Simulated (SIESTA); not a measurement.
# Mg2Ge: elastic constants with PBEsol

The system is Mg2Ge.

```xyz
3
Lattice="0.0005 3.1983 3.1983 3.1983 0.0005 3.1983 3.1983 3.1983 0.0005" Properties=species:S:1:pos:R:3 pbc="T T T"
Ge    0.0000    0.0000    0.0000
Mg    4.7979    4.7979    4.7979
Mg    1.5993    1.5993    1.5993
```

The cell isn't the ideal one: cell relaxed.

* Program: SIESTA 5.4.2
* Task: elastic constants
* Functional: PBEsol
* Potentials or basis: PseudoDojo 0.4 standard (PBEsol files)
* Basis: DZP (energy shift 0.003 Ry; two zetas on semicore shells)
* Grid cutoff: 800 Ry
* Energy shift: 0.003 Ry
* k mesh: 5 × 5 × 5
* Occupations: fermi-dirac, width 0.05 eV
* Spin: no spin polarisation
* force tolerance: 0.005 eV/Å
* Hamiltonian tolerance: 0.0001 eV
* density-matrix tolerance: 1e-05

```json
{"Elastic constants C11, C12, C44": "109, 19, 32 GPa", "Voigt bulk modulus": "49 GPa"}
```

Elastic tensor in Voigt notation (GPa, in the Cartesian axes of the cell as first typed):
```
109  19  19   0   0   0
 19 109  19   0   0   0
 19  19 109   0   0   0
  0   0   0  32   0   0
  0   0   0   0  32   0
  0   0   0   0   0  32
```

All runs of the series together: 9.2 min on 1 thread of Intel(R) Xeon(R) 6975P-C (Granite Rapids) (shared host).

Caveat: the basis of atomic orbitals isn't converged, which shifts pressures, moduli and gaps.
